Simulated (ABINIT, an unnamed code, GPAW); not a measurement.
## B2W: programs and potentials compared

```
W B
1.0
     3.02000    0.00000    0.00000
    -1.51000    2.61540    0.00000
     0.00000    0.00000    3.05000
W B
1 2
Direct
  0.00000 0.00000 0.00000
  0.66667 0.33333 0.50000
  0.33333 0.66667 0.50000
```

Alike in all runs: task single point; functional PBEsol; k mesh 10 × 10 × 9; occupations fermi-dirac, width 0.05 eV; no spin polarisation; no spin-orbit coupling. Pressure is positive in compression and, in plane waves, holds the error of the finite cutoff.

```csv
program and potentials,plane-wave cutoff (eV),notes,pressure (GPa)
"unnamed code, all-electron LAPW, scalar-relativistic",-,-,?
"ABINIT, PseudoDojo NC SR PBEsol v0.4.1 standard",1034,-,30.46
"GPAW, PAW data sets generated for this functional",800,-,29.36
```

Q: Estimate from the other rows what the run with the unnamed code, all-electron LAPW, scalar-relativistic gave.

A: Pressure 29.57 GPa. The other rows, which needn't bracket it: pressure 29.36 to 30.46.

Timing: 3 timed runs behind this (inputs of 3 atoms) took 21 to 44 s of wall time each, on 1 to 2 threads of Arm Neoverse V1 or Arm Neoverse V2. The hosts were shared with other jobs. The unnamed code was a development build.
